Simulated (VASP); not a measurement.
# GaN: X-ray absorption by the Bethe-Salpeter equation

GaN, P6_3mc (no. 186), 4 atoms in the cell. PBE, X-ray absorption, Bethe-Salpeter equation; PAW potentials N_GW, Ga_d_GW (PBE set).

| ANTIRES | LADDER | LHARTREE | Onset on the program's own scale (eV) | Main peak above the onset (eV) | Time (s) |
|---|---|---|---|---|---|
| 0 | False | False | 395.1 | 4.3 | 43 |
| 0 | False | default | 395.1 | 4.8 | 41 |
| 0 | default | default | 394.1 | 3.3 | 47 |
| 2 | default | default | 394.1 | 3.3 | 52 |

Limits: The mesh equals 4 x 4 x 2 on the small cell, too coarse for the fine shape.

## Input of the first row

INCAR.step1:
```
GGA = PE
PREC = Normal
ENCUT = 450
EDIFF = 1E-8
ISMEAR = 0
SIGMA = 0.01
LASPH = True
LCHARG = False
LWAVE = True
ALGO = Normal
```

INCAR.step2, as INCAR.step1 but for:
```
- ALGO = Normal
+ ALGO = Exact
+ NELM = 1
+ NBANDS = 78
+ LOPTICS = True
+ ISTART = 1
```

INCAR.step3:
```
GGA = PE
PREC = Normal
ENCUT = 450
EDIFF = 1E-8
ISMEAR = 0
SIGMA = 0.01
LASPH = True
LCHARG = False
LWAVE = True
ALGO = EVGW0
NELMGW = 1
NBANDS = 80
ENCUTGW = 150
NOMEGA = 48
PRECFOCK = Fast
ISTART = 1
NBANDSGW = 38
KPAR = 4
```

INCAR.step4:
```
GGA = PE
PREC = Normal
ENCUT = 450
EDIFF = 1E-8
ISMEAR = 0
SIGMA = 0.01
LASPH = True
LCHARG = False
LWAVE = False
ALGO = BSE
NBANDS = 80
ENCUTGW = 150
NBANDSO = 0
NBANDSV = 12
ICORELEVEL = 2
CLNT = 1
CLN = 1
CLL = 0
CH_AMPLIFICATION = 1000.0
PRECFOCK = Fast
ISTART = 1
ANTIRES = 0
CSHIFT = 0.3
LADDER = False
LHARTREE = False
```

KPOINTS:
```
k-points
0
Gamma
  4 4 2
```

POSCAR:
```
GaN
1.0
    3.1800000000      0.0000000000      0.0000000000
   -1.5900000000      2.7539607840      0.0000000000
    0.0000000000      0.0000000000      5.1660000000
N N Ga
1 1 2
Direct
    0.6666666667      0.3333333333      0.8750000000
    0.3333333333      0.6666666667      0.3750000000
    0.6666666667      0.3333333333      0.5000000000
    0.3333333333      0.6666666667      0.0000000000
```

Commands (each step's output is kept before the next begins):
```
cat potpaw_PBE.64/N_GW/POTCAR potpaw_PBE.64/N_GW/POTCAR potpaw_PBE.64/Ga_d_GW/POTCAR > POTCAR
cp INCAR.step1 INCAR
mpirun -np 4 vasp_std > vasp.out
cp INCAR.step2 INCAR
mpirun -np 4 vasp_std > vasp.out
cp INCAR.step3 INCAR
mpirun -np 4 vasp_std > vasp.out
cp INCAR.step4 INCAR
mpirun -np 4 vasp_std > vasp.out
```

Changes of the last row against the first:
```
(step 4)
- ANTIRES = 0
- LADDER = False
- LHARTREE = False
+ ANTIRES = 2
```

VASP 6.6.1 took 43 s on 4 cores (Intel Xeon Platinum 8559C (Emerald Rapids)), a shared host.
